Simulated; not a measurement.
A 12-atom cell of TeO2 (P4_12_12) from a materials database was put through the program (plane waves). The cell was relaxed with r2SCAN and then strained (isotropic +2.0 % on every length), with the atoms relaxed again with r2SCAN; k points keep the names of the unstrained zone.

Structure:
```cif
data_structure
_symmetry_space_group_name_H-M 'P 1'
_symmetry_Int_Tables_number 1
_cell_length_a 4.9414
_cell_length_b 4.9414
_cell_length_c 7.8580
_cell_angle_alpha 90.000
_cell_angle_beta 90.000
_cell_angle_gamma 90.000
_cell_volume 191.87
loop_
_atom_site_label
_atom_site_type_symbol
_atom_site_fract_x
_atom_site_fract_y
_atom_site_fract_z
_atom_site_occupancy
Te1 Te 0.96005 0.96005 0.50000 1
Te2 Te 0.53995 0.46005 0.75000 1
Te3 Te 0.46005 0.53995 0.25000 1
Te4 Te 0.03995 0.03995 0.00000 1
O1 O 0.73142 0.85856 0.31986 1
O2 O 0.26858 0.14144 0.81986 1
O3 O 0.85856 0.73142 0.68014 1
O4 O 0.35856 0.76858 0.06986 1
O5 O 0.14144 0.26858 0.18014 1
O6 O 0.23142 0.64144 0.43014 1
O7 O 0.76858 0.35856 0.93014 1
O8 O 0.64144 0.23142 0.56986 1
```

The log, with set-up remarks and timings taken out:
```
scf.n_extra_bands = 7 over 56 filled bands (N_el = 112.0): the run solves 63 bands
Pseudopotential: Te, paw, valence charge 16, recommended cutoff 420 eV (normal)
Pseudopotential: O, paw, valence charge 6, recommended cutoff 420 eV (normal)
Functional definition: PBE
Crystal: 12 atoms, lattice volume = 191.871 Å³
Basis set: ecut = 420 eV, 3767 PW (Γ)
Bands: 63, of which v1, the nominal top of the filled ones, is band 56 counted from 1 (55 counted from 0)
Symmetry: 8 space group operations
Space group: P41212 (ITA 92)
k-points: 30 of 144 (time reversal used)
preconditioner: auto → Resta (q_TF=auto, 2.494 Å⁻¹)  ε∞=4.9  [insulator: Δε(μ)=3.063 eV  σ=0.020 eV  ℏωp=22.7 eV]
Free energy (F): -32451.185626 eV
Fermi energy:    8.447840 eV
--- Per-component energies (eV) ---
  E_band       = -1214.115084
  E_kinetic    = 2127.434545
  E_local      = -8402.145260
  E_nonlocal   = -856.703789
  E_hartree    = 4446.317678
  E_xc         = -1085.787285
  E_vxc        = -1167.387125
  E_paw        = -19916.337335
  E_vpaw       = -1807.985453
  E_ewald      = -8763.982867
--- Forces (eV/Å), atoms counted from 1 ---
  atom   1  Te      0.44977      0.44977      0.00000
  atom   2  Te    -0.44977      0.44977      0.00000
  atom   3  Te      0.44977    -0.44977      0.00000
  atom   4  Te    -0.44977    -0.44977      0.00000
  atom   5  O     -0.15757      0.03136    -0.40727
  atom   6  O       0.15757    -0.03136    -0.40727
  atom   7  O       0.03136    -0.15757      0.40727
  atom   8  O       0.03136      0.15757    -0.40727
  atom   9  O     -0.03136      0.15757      0.40727
  atom  10  O     -0.15757    -0.03136      0.40727
  atom  11  O       0.15757      0.03136      0.40727
  atom  12  O     -0.03136    -0.15757    -0.40727
--- Stress (GPa, compression-positive) ---
        3.155816       0.000000       0.000000
        0.000000       3.155816       0.000000
        0.000000       0.000000       3.759711
  P = ⅓ Tr σ = 3.3571 GPa (33.571 kbar)
--- Band table (eV; the first three rows and the last of 30) ---
  k-point 0: bands = […, 5.6745, 5.6745, 6.1068, 6.1068, 6.1178, 6.8122, 10.1093, 11.1457, 11.2369, 11.2369, …]
  k-point 1: bands = […, 5.8734, 5.9356, 6.0806, 6.2338, 6.2699, 6.7605, 10.2820, 11.0264, 11.3089, 11.5636, …]
  k-point 2: bands = […, 6.0008, 6.0008, 6.1703, 6.1703, 6.5853, 6.5853, 10.7310, 10.7310, 11.5704, 11.5704, …]
  k-point 29: bands = […, 5.6004, 5.6004, 6.0921, 6.0921, 6.0921, 6.0921, 10.9898, 10.9898, 10.9898, 10.9898, …]
```

The file bands.tsv (bands near the Fermi energy, numbered from 0, rounded):
```tsv
# k_distance	band_51	band_52	band_53	band_54	band_55	band_56	band_57	band_58	band_59
# fermi_ev = 8.447840
# [0, 0, 0] at k_distance = 0.000000
# [0, 0.5, 0] at k_distance = 0.635772
# [0.5, 0.5, 0] at k_distance = 1.271544
# [0, 0, 0.5] at k_distance = 2.255539
# [0, 0.5, 0.5] at k_distance = 2.891311
# [0.5, 0.5, 0.5] at k_distance = 3.527083
# [0, 0.302083, 0] at k_distance = 4.319153
# [0.244792, 0.244792, 0] at k_distance = 4.638828
# levels_relative_to = fermi_ev
0.000	-2.773	-2.341	-2.341	-2.330	-1.636	1.661	2.698	2.789	2.789
0.636	-2.738	-2.384	-2.384	-1.680	-1.680	1.800	1.800	2.840	2.840
1.272	-2.921	-2.651	-2.651	-1.963	-1.963	2.083	2.083	2.888	2.888
2.256	-2.447	-2.278	-2.278	-1.863	-1.863	2.283	2.283	3.123	3.123
2.891	-2.595	-2.173	-2.173	-2.020	-2.020	2.214	2.214	2.234	2.234
3.527	-2.847	-2.356	-2.356	-2.356	-2.356	2.542	2.542	2.542	2.542
4.319	-2.612	-2.513	-2.253	-2.066	-1.522	1.672	2.111	2.593	3.108
4.639	-2.673	-2.555	-2.155	-1.908	-1.591	1.468	2.511	2.598	3.051
```
In order the rows are Γ, X, M, Z, R, A, Γ–X (0.60), Γ–M (0.49).

Q: What input produced it? Give the YAML.

A:
```yaml
crystal:
  # lattice and atoms as above
kpoints:
  mp_grid: { grid: [6, 6, 4] }
  band_path:
    path:
      - [0.0, 0.0, 0.0]
      - [0.0, 0.5, 0.0]
      - [0.5, 0.5, 0.0]
      - [0.0, 0.0, 0.5]
      - [0.0, 0.5, 0.5]
      - [0.5, 0.5, 0.5]
      - [0.0, 0.302083, 0.0]
      - [0.244792, 0.244792, 0.0]
    npoints: 1
hamiltonian:
  xc: pbe
scf:
  occupations: { method: fermi_dirac, width: 0.02 }
  n_extra_bands: 7
output:
  forces: true
  stress: true
  eigenvalues: true
```
A single point prints forces and stress when the output block asks for them. Keys that only write grids to files are left aside. Not every key shows in the log; this is the file that was used.

It took 5.8 s on 1 × NVIDIA H100 80GB HBM3 with 2 threads of AMD EPYC 7R13 Processor (Zen 3), on a shared host, load about 0.7 per core; peak host memory 1.1 GiB.

The values are computed, spin-unpolarised, and not measurements.

Spin-orbit coupling is left out, which matters wherever the heavy atoms make up the band edges.
